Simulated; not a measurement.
**Calculated ²⁵Mg nuclear quadrupole resonance for MgH6Br2N2**

Cell: a computed structure from the Materials Project (it need not be an observed phase), taken as it stands.

Space group Pnma (No. 62); a = 6.0121, b = 8.0468, c = 12.0061 Å.

| site | Wyckoff | site symmetry | x | y | z |
| --- | --- | --- | --- | --- | --- |
| Mg | 4c | .m. | 0.5010 | 0.7500 | 0.4999 |
| H5 | 4c | .m. | 0.2918 | 0.7500 | 0.7044 |
| H9 | 8d | 1 | 0.1358 | 0.8511 | 0.6150 |
| H17 | 4c | .m. | 0.9137 | 0.7500 | 0.3984 |
| H21 | 8d | 1 | 0.7392 | 0.8506 | 0.3184 |
| Br | 8d | 1 | 0.2217 | 0.9992 | 0.8868 |
| N37 | 4c | .m. | 0.2392 | 0.7500 | 0.6230 |
| N41 | 4c | .m. | 0.7519 | 0.7500 | 0.3709 |

One atom of each set is listed.

All values are calculated (DFT, r2SCAN, plane waves and PAW, scalar-relativistic, 500 eV cutoff, Γ-centred 5×4×3 k-points, Fermi–Dirac smearing 0.02 eV), not measured.

²⁵Mg: I = 5/2, Q = 199.4 mb (year-2017 value). Static lattice, zero field.

(1) The simulated lines lie at 2.55, 5.08 MHz. What are |C_Q|, η and |V_zz| at Mg?

## Answers

(1) For I = 5/2 and η = 0 the lines are 3|C_Q|/20 and twice that; η pulls their ratio below 2. Here |C_Q| = 17.0 MHz, η = 0.06 and |V_zz| = 3.52 × 10²¹ V/m². The calculation gives V_zz negative; the lines don't show the sign. The site has 2 N at 2.16 Å, 4 Br at 2.76–2.78 Å.

The largest force is 0.4 eV/Å, so the atoms aren't at the calculated equilibrium and relaxing them would move these values.

The run took 4.2 min of wall time (4.2 min of CPU time) and 2.3 GiB at its peak, on 1 thread of Intel Xeon Platinum 8259CL CPU @ 2.50GHz (Skylake/Cascade Lake) (x86_64; 32 cores open to the job, memory cap 2.5 GiB, no GPU), a shared host with a load of 0.6 a core.
